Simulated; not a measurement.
How far is PAW off for ThSb?

```xyz
2
Lattice="0.0000 3.1590 3.1590 3.1590 0.0000 3.1590 3.1590 3.1590 0.0000" Properties=species:S:1:pos:R:3 pbc="T T T"
Th    0.0000    0.0000    0.0000
Sb    3.1590    3.1590    3.1590
```

Atoms are numbered in the order listed.

The cell is COD entry 9008745, as deposited and not checked against the literature; nothing was relaxed.

Levels of theory: DFT, PBE, PAW with the program's default frozen-core files, fully relativistic files with spin-orbit coupling; DFT, PBE, all-electron LAPW, Dirac equation with spin-orbit coupling.

For PAW: a Γ-centred 10×10×10 k mesh, Fermi–Dirac smearing of 0.05 eV, cutoff 420 eV, no spin polarisation. LAPW targets a basis error of 0.5 meV/atom. The runs share mesh, smearing and spin set-up. Plane-wave (PAW) pressures include the program's estimate of the Pulay term.

Stress and pressure are positive in compression.

Levels count from the Fermi level.

```
                      quantity     PAW    LAPW
                pressure (GPa)    1.95    1.99
highest filled level at L (eV)  -2.982  -2.983
  lowest empty level at L (eV)   0.691   0.695
highest filled level at Γ (eV)  -0.145  -0.147
  lowest empty level at Γ (eV)   0.145   0.143
highest filled level at K (eV)  -0.432  -0.433
  lowest empty level at K (eV)   1.162   1.168
```

PAW's pressure differs from the LAPW value by -0.04 GPa.

Of two timed runs behind this (inputs of 2 atoms), the shorter needed 29 s of wall time and the longer 2.2 min, on one thread (processor not recorded). The program was a development build.
